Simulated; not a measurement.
# KRb2InF6: the band gap up the ladder of functionals

The task here is to estimate one member of a computed series from the others.

The runs shown are made with an electronic-structure code. PAW datasets, plane waves. No spin polarisation and no zero-point or thermal motion.

### The system as given

The cell was relaxed beforehand with r2SCAN.

The symmetry is I4/m (No. 87, tetragonal); a = 6.349 Å, c = 9.261 Å in the conventional setting, 18.66 Å³ an atom. Around K lie 6 F at 2.54–2.55 Å; around Rb lie 8 F at 2.87–3.18 Å; around In lie 6 F at 2.08–2.09 Å; around F lie 1 In at 2.08 Å and 1 K at 2.55 Å and 2 Rb at 2.87 Å; around F lie 1 In at 2.09 Å and 1 K at 2.54 Å.

The structure in full:

```
K Rb In F
1.0
    -3.17437    3.17437    4.63034
     3.17437   -3.17437    4.63034
     3.17437    3.17437   -4.63034
K Rb In F
1 2 1 6
Direct
  0.50000 0.50000 0.00000
  0.75000 0.25000 0.50000
  0.25000 0.75000 0.50000
  0.00000 0.00000 0.00000
  0.28525 0.83956 0.12481
  0.83956 0.71475 0.55431
  0.71475 0.16044 0.87519
  0.16044 0.28525 0.44569
  0.22521 0.22521 0.00000
  0.77479 0.77479 0.00000
```

Set-up of the first run:

The input, input.yaml:

```yaml
crystal:
  lattice:
    - [-3.1743690131, 3.1743690131, 4.6303421712]
    - [3.1743690131, -3.1743690131, 4.6303421712]
    - [3.1743690131, 3.1743690131, -4.6303421712]
  atoms:
    - { symbol: K, position: [0.5, 0.5, 0.0] }
    - { symbol: Rb, position: [0.75, 0.25, 0.5] }
    - { symbol: Rb, position: [0.25, 0.75, 0.5] }
    - { symbol: In, position: [0.0, 0.0, 0.0] }
    - { symbol: F, position: [0.2852485406, 0.8395597146, 0.1248082553] }
    - { symbol: F, position: [0.8395597146, 0.7147514594, 0.554311174] }
    - { symbol: F, position: [0.7147514594, 0.1604402854, 0.8751917447] }
    - { symbol: F, position: [0.1604402854, 0.2852485406, 0.445688826] }
    - { symbol: F, position: [0.2252094134, 0.2252094134, 0.0] }
    - { symbol: F, position: [0.7747905866, 0.7747905866, 0.0] }
kpoints:
  mp_grid: { grid: [6, 6, 6] }
  band_path:
    path:
      - [[0.0, 0.0, 0.0], [9.955789106831e-18, -9.955789106831e-18, 0.5], [0.25, 0.25, 0.25], [-4.380615173981e-17, 0.5, 4.380615173981e-17], [0.0, 0.0, 0.0], [0.5, 0.5, -0.5], [0.3674975090873, 0.6325024909127, -0.3674975090873]]
      - [[-0.3674975090873, 0.3674975090873, 0.3674975090873], [0.0, 0.0, 0.0]]
      - [[9.955789106831e-18, -9.955789106831e-18, 0.5], [-0.2349950181745, 0.2349950181745, 0.5]]
      - [[0.5, 0.5, -0.2349950181745], [0.5, 0.5, -0.5]]
    npoints: 10
hamiltonian:
  xc: pbe
scf:
  occupations: { method: fermi_dirac, width: 0.02 }
  n_extra_bands: 6
output:
  forces: true
  stress: true
  eigenvalues: true
```

Started as:

```bash
$ dft run input.yaml --threads 2 --pin off --max-ram 18432MiB --backend cpu --events-out ev --progress --plain --runs-dir out
```

Among the steps run: PBE bands along the symmetry lines; r2SCAN at the same geometry; Single point with HSE06; PBE+SOC at the same geometry; Single point with PBE0.

One table of the session follows, with a row left open; its other results are not shown here.

```
  level  gap (eV)
    PBE      5.63
 r2SCAN      6.37
  HSE06      7.63
PBE+SOC         ?
   PBE0      8.40
```

**Question.** Estimate the row for PBE+SOC.

**Answer.** gap (eV): 5.62. In the column «gap (eV)» it is the lowest.

Meshes: PBE 6×6×6, r2SCAN 6×6×6, HSE06 4×4×4, PBE+SOC 6×6×6, PBE0 4×4×4

In words: PBE+SOC gives the least gap, 5.62 eV, and PBE0 the largest, 8.40 eV. Against HSE06, PBE is short by 2.00 eV, at 74 % of it, and r2SCAN 83 %. PBE0 lies 0.77 eV above HSE06, which differs from it by screening the long-range exchange.

To keep in mind: Warnings in the runs' records: stress exchange threshold loose, stress scf threshold loose.

Cost: 5 timed runs behind this (inputs of 10 atoms) took 12 to 87 s of wall time each (median 14 s), on 2 threads of AMD EPYC 7R13 (Zen 3), plus one NVIDIA H100 GPU for 3 of the runs. Of these: PBE band structure, 12 s on 2 threads; r2SCAN single point, 14 s on 2 threads; PBE0 single point, 61 s on one NVIDIA H100 GPU, with 2 threads; HSE06 single point, 87 s on one NVIDIA H100 GPU, with 2 threads. Each time covers all that its run computed. The hosts were shared, and the program was a development build.
